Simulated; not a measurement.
This script drives the Python package of the program (0.2.0).

`bao_eps.py`
```python
# -*- coding: utf-8 -*-
"""Response of BaO to an electric field."""

import dft as az
from ase import Atoms
import numpy as np


def main():
    atoms = Atoms(
        ["Ba", "Ba", "O", "O"],
        scaled_positions=[
            (2 / 3, 1 / 3, 0.489969),
            (1 / 3, 2 / 3, 0.989969),
            (2 / 3, 1 / 3, 0.885031),
            (1 / 3, 2 / 3, 0.385031),
        ],
        cell=[
            (4.361156, 0.0, 0.0),
            (-2.180578, 3.776872, 0.0),
            (0.0, 0.0, 6.605576),
        ],
        pbc=True,
    )
    crystal = az.Crystal.from_ase(atoms)

    # an insulator: whole occupations
    calc = (
        crystal.calculation()
        .functional("lda")
        .basis(320, xc_grid=3)
        .kpoints(3, 3, 2, center="gamma")
        .scf(tolerance=1e-05, max_iterations=80, extra_bands=4, self_checks="high")
        .occupations("fixed")
        .dielectric()
    )
    result = calc.run()
    response = result.dielectric
    eps = np.asarray(response.eps_inf)

    print("eps_inf")
    print(np.round(eps, 3) + 0.0)
    for site, z in zip(result.lattice.sites, response.zstar_e):
        print(f"{site.symbol:2s} Z* trace/3 = {np.trace(z) / 3:+.3f} e")
    print(f"charge neutrality missed by {response.zstar_sum_residual_pre_e:.4f} e before the sum rule")


if __name__ == "__main__":
    main()
```

It is started by `python bao_eps.py`. How long does it take on 1 thread of Arm Neoverse V1, with other jobs on the host, and how much memory does it need?

It took about 46 s, with a peak of 0.57 GiB, for 1 run of the engine.

Output of `python bao_eps.py`:
```text
DeckWarning: basis.ecutwfc = 320 eV is below the records' recommended 420 eV, and the density's cutoff is lower with it unless basis.ecutrho_ratio is high enough to keep the records' density cutoff: compare with a run at a higher cutoff
eps_inf
[[3.643 0.    0.   ]
 [0.    3.643 0.   ]
 [0.    0.    3.708]]
Ba Z* trace/3 = +2.346 e
Ba Z* trace/3 = +2.346 e
O  Z* trace/3 = -2.346 e
O  Z* trace/3 = -2.346 e
charge neutrality missed by 0.0192 e before the sum rule
```
(Warnings from the package without file and line.)

The settings weren't tested for convergence. The cutoff lies under the one recommended for these potentials. Under fixed occupations the level called the Fermi level is the highest filled one on the SCF mesh; off the mesh a filled band can lie a little above it. The k-point mesh is coarse, and energy and stress weren't tested for convergence. Averages over directions belong to no single polarisation, least of all in layered crystals. Pressure is positive in compression. The structure comes from a database of computed cells and needn't be a stable or known phase. This is the electronic (clamped-ion) response; a semilocal gap that is too small tends to raise it. The typed mesh is that of the SCF; the response is solved on denser meshes that the run picks.

(A comment or docstring line of the script was reworded after the run, the code is as it ran; lines on the test bed's own set-up are left out of the output.)
